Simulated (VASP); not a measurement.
# Cs2SnBr6 (Fm-3m) in VASP: a series of runs

The runs below take Cs2SnBr6 through relaxation of cell and atoms, with PBEsol.

Program: VASP 6.6.1. These are calculated values, not measurements. Logs are shortened: lines on timing, memory, paths and dates and some standing lists are left out, and cuts for length are marked.

### 1 The structure

The structure is cubic, space group Fm-3m (No. 225). Conventional cell: a = 10.986 Å, b = 10.986 Å, c = 10.986 Å, α = 90.00°, β = 90.00°, γ = 90.00°. Cs (site symmetry -43m) has 12 Br at 3.89 Å as nearest neighbours. Sn (site symmetry m-3m) has 6 Br at 2.63 Å as nearest neighbours. Br (site symmetry 4mm) is surrounded by 1 Sn at 2.63 Å.

The cell is a database's computed one.

### 2 Relaxation of cell and atoms, PBEsol

The input, INCAR:

```
SYSTEM = Cs2SnBr6
PREC = Accurate ; ENCUT = 600
EDIFF = 1E-6 ; ISMEAR = 0
SIGMA = 0.03 ; LREAL = .FALSE.
LASPH = .TRUE. ; NELM = 80
ALGO = Normal ; ISIF = 3
LWAVE = .FALSE. ; LCHARG = .FALSE.
GGA = PS ; IBRION = 2
NSW = 90 ; EDIFFG = -0.01
KPAR = 4
```

The input, KPOINTS:

```
Automatic mesh
0
G
  4 4 4
  0 0 0
```

The input, POSCAR:

```
Cs2SnBr6
1.0
    0.0000000000      5.4931416073      5.4931416073
    5.4931416073      0.0000000000      5.4931416073
    5.4931416073      5.4931416073      0.0000000000
Cs Sn Br
2 1 6
Direct
    0.7500000000      0.7500000000      0.7500000000
    0.2500000000      0.2500000000      0.2500000000
    0.0000000000      0.0000000000      0.0000000000
    0.2393516100      0.2393516100      0.7606483900
    0.7606483900      0.7606483900      0.2393516100
    0.7606483900      0.2393516100      0.2393516100
    0.2393516100      0.7606483900      0.2393516100
    0.2393516100      0.7606483900      0.7606483900
    0.7606483900      0.2393516100      0.7606483900
```

Potentials or basis: VASP PAW PBE potentials, release 64 (Cs_sv, Sn_d, Br).

On the command line:

```console
cat potpaw_PBE.64/Cs_sv/POTCAR potpaw_PBE.64/Sn_d/POTCAR potpaw_PBE.64/Br/POTCAR > POTCAR
mpirun -np 4 vasp_std > vasp.out
```

OUTCAR:

```text
SYSTEM = Cs2SnBr6
   PREC = Accurate
   ENCUT = 600
   EDIFF = 1E-6
   ISMEAR = 0
   LREAL = .FALSE.
   LASPH = .TRUE.
   NELM = 80
   ISIF = 3
   GGA = PS
   IBRION = 2
   NSW = 90
   EDIFFG = -0.01

 ion  position               nearest neighbor table
   1  0.750  0.750  0.750-
   2  0.250  0.250  0.250-
   3  0.000  0.000  0.000-   4 2.63   5 2.63   6 2.63   7 2.63   8 2.63   9 2.63
   4  0.239  0.239  0.761-   3 2.63
   5  0.761  0.761  0.239-   3 2.63
   6  0.761  0.239  0.239-   3 2.63
   7  0.239  0.761  0.239-   3 2.63
   8  0.239  0.761  0.761-   3 2.63
   9  0.761  0.239  0.761-   3 2.63

  LATTYP: Found a face centered cubic cell.
 ALAT       =    10.9862832146

  Lattice vectors:

 A1 = (   0.0000000000,   5.4931416073,   5.4931416073)
 A2 = (   5.4931416073,   0.0000000000,   5.4931416073)
 A3 = (   5.4931416073,   5.4931416073,   0.0000000000)

Analysis of symmetry for initial positions (statically):
=====================================================================
 Subroutine PRICEL returns:
 Original cell was already a primitive cell.

 Routine SETGRP: Setting up the symmetry group for a
 face centered cubic supercell.

 Subroutine GETGRP returns: Found 48 space group operations
 (whereof 48 operations were pure point group operations)
 out of a pool of 48 trial point group operations.

The static configuration has the point symmetry O_h .

Analysis of symmetry for dynamics (positions and initial velocities):
=====================================================================
 Subroutine PRICEL returns:
 Original cell was already a primitive cell.

 Routine SETGRP: Setting up the symmetry group for a
 face centered cubic supercell.

 Subroutine GETGRP returns: Found 48 space group operations
 (whereof 48 operations were pure point group operations)
 out of a pool of 48 trial point group operations.

The dynamic configuration has the point symmetry O_h .

 Subroutine INISYM returns: Found 48 space group operations
 (whereof 48 operations are pure point group operations),
 and found     1 'primitive' translations

----------------------------------------------------------------------------------------

                                     Primitive cell

  volume of cell :     331.5068

  direct lattice vectors                    reciprocal lattice vectors
     0.000000000  5.493141607  5.493141607    -0.091022594  0.091022594  0.091022594
     5.493141607  0.000000000  5.493141607     0.091022594 -0.091022594  0.091022594
     5.493141607  5.493141607  0.000000000     0.091022594  0.091022594 -0.091022594

  length of vectors
     7.768475361  7.768475361  7.768475361     0.157655758  0.157655758  0.157655758

  position of ions in fractional coordinates (direct lattice)
     0.750000000  0.750000000  0.750000000
     0.250000000  0.250000000  0.250000000
     0.000000000  0.000000000  0.000000000
     0.239351610  0.239351610  0.760648390
     0.760648390  0.760648390  0.239351610
     0.760648390  0.239351610  0.239351610
     0.239351610  0.760648390  0.239351610
     0.239351610  0.760648390  0.760648390
     0.760648390  0.239351610  0.760648390

  ion indices of the primitive-cell ions
   primitive index   ion index
                 1           1
                 2           2
                 3           3
                 4           4
                 5           5
                 6           6
                 7           7
                 8           8
                 9           9

----------------------------------------------------------------------------------------

 KPOINTS: Automatic mesh

Automatic generation of k-mesh.
 Grid dimensions read from file:
 generate k-points for:    4    4    4

 Generating k-lattice:

  Cartesian coordinates                     Fractional coordinates (reciprocal lattice)
    -0.022755649  0.022755649  0.022755649     0.250000000  0.000000000  0.000000000
     0.022755649 -0.022755649  0.022755649     0.000000000  0.250000000  0.000000000
     0.022755649  0.022755649 -0.022755649     0.000000000  0.000000000  0.250000000

  Length of vectors
     0.039413939  0.039413939  0.039413939

  Shift w.r.t. Gamma in fractional coordinates (k-lattice)
     0.000000000  0.000000000  0.000000000

 Subroutine IBZKPT returns following result:
 ===========================================

 Found      8 irreducible k-points:

 Following reciprocal coordinates:
            Coordinates               Weight
  0.000000  0.000000  0.000000      1.000000
  0.250000  0.000000  0.000000      8.000000
  0.500000  0.000000  0.000000      4.000000
  0.250000  0.250000  0.000000      6.000000
  0.500000  0.250000  0.000000     24.000000
 -0.250000  0.250000  0.000000     12.000000
  0.500000  0.500000  0.000000      3.000000
 -0.250000  0.500000  0.250000      6.000000
   k-points           NKPTS =      8   k-points in BZ     NKDIM =      8   number of bands    NBANDS=     44
   number of dos      NEDOS =    301   number of ions     NIONS =      9
   total plane-waves  NPLWV = 262144
   dimension x,y,z NGX =    64 NGY =   64 NGZ =   64
   dimension x,y,z NGXF=   128 NGYF=  128 NGZF=  128
   ions per type =               2   1   6
   NGX,Y,Z   is equivalent  to a cutoff of  13.70, 13.70, 13.70 a.u.
   NGXF,Y,Z  is equivalent  to a cutoff of  27.39, 27.39, 27.39 a.u.
 SYSTEM =  Cs2SnBr6
   PREC   = accura    normal or accurate (medium, high low for compatibility)
   ISTART =      0    job   : 0-new  1-cont  2-samecut
   ICHARG =      2    charge: 1-file 2-atom 10-const
   ISPIN  =      1    spin polarized calculation?
   LNONCOLLINEAR =      F non collinear calculations
   LSORBIT =      F    spin-orbit coupling
   LASPH  =      T    aspherical Exc in radial PAW
   ENCUT  =  600.0 eV  44.10 Ry    6.64 a.u.  15.52 15.52 15.52*2*pi/ulx,y,z
   NELM   =     80;   NELMIN=  2; NELMDL= -5     # of ELM steps
   EDIFF  = 0.1E-05   stopping-criterion for ELM
   LREAL  =      F    real-space projection
   EDIFFG = -.1E-01   stopping-criterion for IOM
   NSW    =     90    number of steps for IOM
   IBRION =      2    ionic relax: 0-MD 1-quasi-New 2-CG
   NFREE  =      1    steps in history (QN), initial steepest desc. (CG)
   ISIF   =      3    stress and relaxation
   ISYM   =      2    0-nonsym 1-usesym 2-fastsym
   POTIM  = 0.5000    time-step for ionic-motion
   TEBEG  =    0.0;   TEEND  =   0.0 temperature during run
   PSTRESS=    0.0 pullay stress
   NELECT =      74.0000    total number of electrons
   NUPDOWN=      -1.0000    fix difference up-down
   EMIN   =  10.00;   EMAX   =-10.00  energy-range for DOS
   EFERMI =   0.00;   METHOD = LEGACY
   ISMEAR =     0;   SIGMA  =   0.03  broadening in eV -4-tet -1-fermi 0-gaus
   EFERMI_NEDOS =   21; number of points for ismear=-14 and -15
   IALGO  =     38    algorithm
   IMIX   =      4    mixing-type and parameters
     AMIX     =   0.40;   BMIX     =  1.00
     AMIX_MAG =   1.60;   BMIX_MAG =  1.00
  volume/ion in A,a.u.               =      36.83       248.57
  Fermi-wavevector in a.u.,A,eV,Ry     =   0.993088  1.876665 13.418402  0.986225
  Thomas-Fermi vector in A             =   2.124946
   LORBIT       =      0    0 simple, 1 ext, 2 COOP (PROOUT), +10 PAW based schemes
   GGA     = PS    functional components
   LHFCALC =     F    Hartree Fock is set to
   AEXX    =    0.0000 exact exchange contribution
   IVDW    =     0    specifies the selected vdW correction
   LEPSILON=     F    determine dielectric tensor
   LRPA    =     F    only Hartree local field effects (RPA)
 conjugate gradient relaxation of ions
 non-spin polarized calculation
 Gauss-broadening in eV      SIGMA  =   0.03
  energy-cutoff  :      600.00
  volume of cell :      331.51
 maximum number of plane-waves:     11096
 NGX is ok and might be reduce to    64
   NGX = 31   NGY = 31   NGZ = 31

--------------------------------------- Ionic step        1  -------------------------------------------

 number of electron      74.0000002 magnetization

 Free energy of the ion-electron system (eV)
  ---------------------------------------------------
  ext. energy  EPLUGINS =         0.00000000
  ---------------------------------------------------
  free energy    TOTEN  =       -28.54324915 eV

  energy without entropy =      -28.54324915  energy(sigma->0) =      -28.54324915

 E-fermi :  -0.0493     XC(G=0):  -8.1264

 val. band max:       -0.2067972758   @ k =   0.0000   0.0000   0.0000
 cond. band min:       1.1734372470   @ k =   0.0000   0.0000   0.0000
 fundamental gap:      1.3802345228
 Fermi energy:        -0.0493226512

 k-point     1 :       0.0000    0.0000    0.0000
  band No.  band energies     occupation
      1     -20.9970      2.00000
      2     -20.9970      2.00000
      3     -20.8996      2.00000
      4     -20.8996      2.00000
      5     -20.8996      2.00000
      6     -19.6984      2.00000
[... 706 lines left out ...]
  energy  without entropy=      -28.5654501112  energy(sigma->0) =      -28.56545011

--------------------------------------- Ionic step        9  -------------------------------------------

 number of electron      74.0000004 magnetization

 Free energy of the ion-electron system (eV)
  ---------------------------------------------------
  ext. energy  EPLUGINS =         0.00000000
  ---------------------------------------------------
  free energy    TOTEN  =       -28.56575330 eV

  energy without entropy =      -28.56575330  energy(sigma->0) =      -28.56575330

 E-fermi :   0.2982     XC(G=0):  -8.3583

 val. band max:        0.1060603099   @ k =   0.0000   0.0000   0.0000
 cond. band min:       1.3778374553   @ k =   0.0000   0.0000   0.0000
 fundamental gap:      1.2717771454
 Fermi energy:         0.2982100796

 k-point     1 :       0.0000    0.0000    0.0000
  band No.  band energies     occupation
      1     -20.7221      2.00000
      2     -20.7221      2.00000
      3     -20.6216      2.00000
      4     -20.6216      2.00000
      5     -20.6216      2.00000
      6     -19.3276      2.00000
[... 401 lines left out ...]
  FREE ENERGIE OF THE ION-ELECTRON SYSTEM (eV)
  ---------------------------------------------------
  free  energy   TOTEN  =       -28.5657533014 eV

  energy  without entropy=      -28.5657533014  energy(sigma->0) =      -28.56575330

 reached required accuracy - stopping structural energy minimisation
```

Run time: 7.5 min. Hardware: 4 MPI ranks of Intel Xeon Platinum 8259CL at 2.50GHz (Skylake/Cascade Lake), shared host; peak memory 0.74 GiB.

What came out:

- Free energy: -28.5658 eV
- Relaxed volume: 35.15 Å³/atom
- Relaxed cell: a = 7.648 Å, b = 7.648 Å, c = 7.648 Å, α = 60.00°, β = 60.00°, γ = 60.00°
- Space group after relaxing (to 0.05 Å): Fm-3m (No. 225)
- Energy gained by relaxing: 2.5 meV/atom
- Ionic steps: 9
- Pressure after relaxing: 0.0 GPa
- Band gap on the k mesh: 1.27 eV, direct

Forces in eV/Å, atoms in the order of the input:
```
Cs   0.000  0.000  0.000
Cs   0.000  0.000  0.000
Sn   0.000  0.000  0.000
Br   0.000  0.000  0.002
Br   0.000  0.000 -0.002
Br   0.002  0.000  0.000
Br   0.000  0.002  0.000
Br  -0.002  0.000  0.000
Br   0.000 -0.002  0.000
```

The path:
| step | energy change (eV) | largest force (eV/Å) | pressure (GPa) | volume (Å³) |
| --- | --- | --- | --- | --- |
| 1 | 0.0000 | 0.0161 | -0.48 | 331.51 |
| 2 | -0.0087 | 0.1045 | -0.07 | 326.27 |
| 3 | -0.0088 | 0.1200 | 0.00 | 325.63 |
| 4 | -0.0127 | 0.1034 | -0.01 | 324.04 |
| 5 | -0.0205 | 0.0546 | 0.02 | 319.31 |
| 6 | -0.0175 | 0.0442 | 0.12 | 309.99 |
| 7 | -0.0224 | 0.0186 | 0.06 | 315.74 |
| 8 | -0.0222 | 0.0228 | -0.09 | 317.25 |
| 9 | -0.0225 | 0.0024 | 0.00 | 316.32 |

Final structure:
```
Cs Sn Br
1.0
     0.00000    5.40797    5.40797
     5.40797    0.00000    5.40797
     5.40797    5.40797    0.00000
Cs Sn Br
2 1 6
Cartesian
  8.1120 8.1120 8.1120
  2.7040 2.7040 2.7040
  0.0000 0.0000 0.0000
  5.4080 5.4080 2.6236
  5.4080 5.4080 8.1923
  2.6236 5.4080 5.4080
  5.4080 2.6236 5.4080
  8.1923 5.4080 5.4080
  5.4080 8.1923 5.4080
```

Levels at points of the mesh, in eV from the valence-band top:
| k point | band 34 | band 35 | band 36 | band 37 | band 38 | band 39 | band 40 | band 41 |
| --- | --- | --- | --- | --- | --- | --- | --- | --- |
| (0.00, 0.00, 0.00) | -0.40 | 0.00 | 0.00 | 0.00 | 1.27 | 4.99 | 5.11 | 5.11 |
| (0.50, 0.00, 0.00) | -0.44 | -0.30 | -0.26 | -0.26 | 2.21 | 4.80 | 6.27 | 6.34 |
| (0.50, 0.50, 0.00) | -0.66 | -0.66 | -0.66 | -0.03 | 2.49 | 5.93 | 5.93 | 6.28 |

Caveat: the PAW data sets were made with another functional, which shifts forces and pressure a little; spin-orbit coupling is left out, which moves the levels of the heavy elements. Expect the measured gap to be larger: semilocal functionals such as PBEsol lack the derivative discontinuity.

### 3 Relaxation of cell and atoms, PBEsol

This run uses another cell than the first one, of 35.15 Å³/atom, 0.954 times its volume.

The input, INCAR:

```
SYSTEM = Cs2SnBr6
PREC = Accurate ; ENCUT = 600
EDIFF = 1E-7 ; ISMEAR = 0
SIGMA = 0.03 ; LREAL = .FALSE.
LASPH = .TRUE. ; NELM = 80
ALGO = Normal ; ISIF = 3
LWAVE = .FALSE. ; LCHARG = .FALSE.
GGA = PS ; IBRION = 2
NSW = 90 ; EDIFFG = -0.005
KPAR = 4
```

KPOINTS is that of step 2.

The input, POSCAR:

```
Cs2SnBr6                                
1.0
   -0.0000000000      5.4079703088      5.4079703088
    5.4079703088     -0.0000000000      5.4079703088
    5.4079703088      5.4079703088     -0.0000000000
  Cs              Sn              Br            
     2     1     6
Direct
     0.7500000000000000    0.7500000000000000    0.7500000000000000
     0.2500000000000000    0.2500000000000000    0.2500000000000000
     0.0000000000000000    0.0000000000000000    0.0000000000000000
     0.2425714188533941    0.2425714188533941    0.7574285811466058
     0.7574285811466058    0.7574285811466058    0.2425714188533941
     0.7574285811466058    0.2425714188533941    0.2425714188533941
     0.2425714188533941    0.7574285811466058    0.2425714188533941
     0.2425714188533941    0.7574285811466058    0.7574285811466058
     0.7574285811466058    0.2425714188533941    0.7574285811466058
```

Potentials or basis: VASP PAW PBE potentials, release 64 (Cs_sv, Sn_d, Br).

On the command line:

```console
cat potpaw_PBE.64/Cs_sv/POTCAR potpaw_PBE.64/Sn_d/POTCAR potpaw_PBE.64/Br/POTCAR > POTCAR
mpirun -np 4 vasp_std > vasp.out
```

OUTCAR:

```text
SYSTEM = Cs2SnBr6
   PREC = Accurate
   ENCUT = 600
   EDIFF = 1E-7
   ISMEAR = 0
   LREAL = .FALSE.
   LASPH = .TRUE.
   NELM = 80
   ISIF = 3
   GGA = PS
   IBRION = 2
   NSW = 90
   EDIFFG = -0.005

 ion  position               nearest neighbor table
   1  0.750  0.750  0.750-
   2  0.250  0.250  0.250-
   3  0.000  0.000  0.000-   4 2.62   5 2.62   6 2.62   7 2.62   8 2.62   9 2.62
   4  0.243  0.243  0.757-   3 2.62
   5  0.757  0.757  0.243-   3 2.62
   6  0.757  0.243  0.243-   3 2.62
   7  0.243  0.757  0.243-   3 2.62
   8  0.243  0.757  0.757-   3 2.62
   9  0.757  0.243  0.757-   3 2.62

  LATTYP: Found a face centered cubic cell.
 ALAT       =    10.8159406176

  Lattice vectors:

 A1 = (   0.0000000000,   5.4079703088,   5.4079703088)
 A2 = (   5.4079703088,   0.0000000000,   5.4079703088)
 A3 = (   5.4079703088,   5.4079703088,   0.0000000000)
[... 178 lines left out ...]
 cond. band min:       1.3777648080   @ k =   0.0000   0.0000   0.0000
 fundamental gap:      1.2717861914
 Fermi energy:         0.3079710372

 k-point     1 :       0.0000    0.0000    0.0000
  band No.  band energies     occupation
      1     -20.7222      2.00000
      2     -20.7222      2.00000
      3     -20.6216      2.00000
      4     -20.6216      2.00000
      5     -20.6216      2.00000
      6     -19.3276      2.00000
[... 365 lines left out ...]
     43       7.2169      0.00000
     44       7.3258      0.00000

------------------------ aborting loop because EDIFF is reached ----------------------------------------

  FORCE on cell =-STRESS in cart. coord.  units (eV):
  Direction    XX          YY          ZZ          XY          YZ          ZX
  --------------------------------------------------------------------------------------
  -------------------------------------------------------------------------------------
  Total       -0.0035695     -0.0035695     -0.0035695     -0.0000000      0.0000000      0.0000000
  in kB       -0.0180792     -0.0180792     -0.0180792     -0.0000000      0.0000000      0.0000000
  external PRESSURE =      -0.0180792 kB  Pullay stress =       0.0000000 kB

 VOLUME and BASIS-vectors are now :
 -----------------------------------------------------------------------------
  energy-cutoff  :      600.00
  volume of cell :      316.32
      direct lattice vectors                 reciprocal lattice vectors
     0.000000000  5.407970309  5.407970309    -0.092456129  0.092456129  0.092456129
     5.407970309  0.000000000  5.407970309     0.092456129 -0.092456129  0.092456129
     5.407970309  5.407970309  0.000000000     0.092456129  0.092456129 -0.092456129

 POSITION                                       TOTAL-FORCE (eV/Angst)
 -----------------------------------------------------------------------------------
      8.11196      8.11196      8.11196         0.000000      0.000000     -0.000000
      2.70399      2.70399      2.70399         0.000000      0.000000     -0.000000
      0.00000      0.00000      0.00000         0.000000      0.000000     -0.000000
      5.40797      5.40797      2.62364         0.000000      0.000000      0.002503
      5.40797      5.40797      8.19230         0.000000      0.000000     -0.002503
      2.62364      5.40797      5.40797         0.002503      0.000000     -0.000000
      5.40797      2.62364      5.40797         0.000000      0.002503     -0.000000
      8.19230      5.40797      5.40797        -0.002503      0.000000     -0.000000
      5.40797      8.19230      5.40797         0.000000     -0.002503     -0.000000
 -----------------------------------------------------------------------------------
    total drift:                                0.000000      0.000000      0.000000

  FREE ENERGIE OF THE ION-ELECTRON SYSTEM (eV)
  ---------------------------------------------------
  free  energy   TOTEN  =       -28.5648858242 eV

  energy  without entropy=      -28.5648858242  energy(sigma->0) =      -28.56488582

 reached required accuracy - stopping structural energy minimisation
```

Run time: 80 s. Hardware: 4 MPI ranks of Intel Xeon Platinum 8259CL at 2.50GHz (Skylake/Cascade Lake), shared host; peak memory 0.66 GiB.

Results:

```
Free energy             : -28.5649 eV
Pressure after relaxing : 0.0 GPa
Band gap on the k mesh  : 1.27 eV, direct
```

Forces in eV/Å, atoms in the order of the input:
```
Cs   0.000  0.000  0.000
Cs   0.000  0.000  0.000
Sn   0.000  0.000  0.000
Br   0.000  0.000  0.003
Br   0.000  0.000 -0.003
Br   0.003  0.000  0.000
Br   0.000  0.003  0.000
Br  -0.003  0.000  0.000
Br   0.000 -0.003  0.000
```

Final structure:
```cif
data_structure
_symmetry_space_group_name_H-M 'P 1'
_symmetry_Int_Tables_number 1
_cell_length_a 7.6480
_cell_length_b 7.6480
_cell_length_c 7.6480
_cell_angle_alpha 60.000
_cell_angle_beta 60.000
_cell_angle_gamma 60.000
_cell_volume 316.32
loop_
_atom_site_label
_atom_site_type_symbol
_atom_site_fract_x
_atom_site_fract_y
_atom_site_fract_z
_atom_site_occupancy
Cs1 Cs 0.75000 0.75000 0.75000 1
Cs2 Cs 0.25000 0.25000 0.25000 1
Sn1 Sn 0.00000 0.00000 0.00000 1
Br1 Br 0.24257 0.24257 0.75743 1
Br2 Br 0.75743 0.75743 0.24257 1
Br3 Br 0.75743 0.24257 0.24257 1
Br4 Br 0.24257 0.75743 0.24257 1
Br5 Br 0.24257 0.75743 0.75743 1
Br6 Br 0.75743 0.24257 0.75743 1
```

Caveat: the relaxation stopped at its first step, so nothing moved; the PAW data sets were made with another functional, which shifts forces and pressure a little; spin-orbit coupling is left out, which moves the levels of the heavy elements.
